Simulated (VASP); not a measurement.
A run of VASP 6.6.1 is set up as follows.

INCAR

```
ALGO     = Normal         # electronic algorithm
EDIFF    = 1E-7           # SCF threshold, eV
ENCUT    = 520            # plane-wave cutoff, eV
ISIF     = 2              # what is computed and relaxed
ISMEAR   = 0              # smearing method
LASPH    = True           # aspherical terms in the spheres
LCHARG   = True           # write CHGCAR
LELF     = True           # ELF
LMIXTAU  = True         
LREAL    = False          # projectors in reciprocal space
LVHAR    = True         
LWAVE    = False          # write WAVECAR
METAGGA  = R2SCAN         # meta-GGA
NELM     = 80             # most SCF steps
PREC     = Accurate       # precision mode
SIGMA    = 0.05           # smearing width, eV
```

Contents of KPOINTS:

```
k-points
0
Gamma
  9 9 9
```

The input POSCAR:

```
LuH2
1.0
    0.0000000000      2.5165000000      2.5165000000
    2.5165000000      0.0000000000      2.5165000000
    2.5165000000      2.5165000000      0.0000000000
Lu H
1 2
Direct
   -0.0605500000      0.0474970000      0.0081890000
    0.7241480000      0.8006870000      0.7220520000
    0.2362740000      0.2443740000      0.2522870000
```

Potentials or basis: VASP PAW PBE potentials, release 64 (Lu_3, H), 4f in core.

Command:

```sh
$ cat potpaw_PBE.64/Lu_3/POTCAR potpaw_PBE.64/H/POTCAR > POTCAR
$ mpirun -np 1 vasp_std > vasp.out
```

Task: Estimate the largest force.

Result: 0.900 eV/Å.

Task: What does it give for the pressure?

Result: -1.7 GPa.

Task: What does it give for the band gap on the k mesh?

Result: None (metal or under the smearing width).

Forces on the atoms (eV/Å):
```
Lu  -0.757  0.234  0.428
H    0.231  0.188 -0.417
H    0.526 -0.423 -0.011
```

Caveat: the PAW data sets were made with another functional, which shifts forces and pressure a little. The run has no spin-orbit coupling, so splittings on Lu are missing.

The r2SCAN single point behind this (3 atoms in its input) needed 5.6 min of wall time on one MPI rank of Intel Xeon 6975P-C (Granite Rapids). The host was shared, so the time is rough.
